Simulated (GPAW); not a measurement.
**SrCrO3 in GPAW: convergence with bands over the usual count**

The system is SrCrO3.

```
Sr Cr O
1.0
     3.89320    0.00000    0.00000
     0.00000    3.89320    0.00000
     0.00000    0.00000    3.89320
Sr Cr O
1 1 3
Direct
  0.50000 0.50000 0.50000
  0.00000 0.00000 0.00000
  0.00000 0.00000 0.50000
  0.00000 0.50000 0.00000
  0.50000 0.00000 0.00000
```

The cell comes from a database or a generator and needn't be the stable form of this composition.

| Item | Value |
| --- | --- |
| Program | GPAW 26.7.0 |
| Task | convergence study |
| Functional | PBEsol |
| Potentials or basis | PAW data sets generated in the run's folder for this functional |
| Cutoff | 800 eV |
| Basis | pw |
| k mesh | 5 × 5 × 5 |
| Occupations | fermi-dirac, width 0.05 eV |
| Spin | collinear spin, ferromagnetic start |
| Starting moments | [0.0, 3.0, 0.0, 0.0, 0.0] μB |

These are the settings of the first run; the series varies bands over the usual count, with any setting tied to it.

Hardware: 1 thread of Arm Neoverse V2, with other jobs on the host.

| bands over the usual count | energy less the tightest run, at zero smearing (meV/atom) | SCF cycles | CPU time (s) | peak memory (GiB) |
| --- | --- | --- | --- | --- |
| 0.72 | 0.00 | 13 | 42 | 0.21 |
| 0.8 | 0.00 | 14 | 43 | 0.21 |
| 0.9 | 0.00 | 13 | 46 | 0.21 |
| 1 | 0.00 | 13 | 50 | 0.22 |
| 1.3 | 0.00 | 13 | 62 | 0.23 |
| 1.7 | 0.00 | 13 | 78 | 0.24 |
| 2.5 | 0.00 | 13 | 120 | 0.27 |

Against the tightest run, the energy stays within 1 meV/atom from 0.72 on. The tightest run that finished is the yardstick and may itself not be fully converged.

Caveat, for the tightest run too: a cell with one magnetic atom can't hold antiferromagnetic order, which such compounds often take.
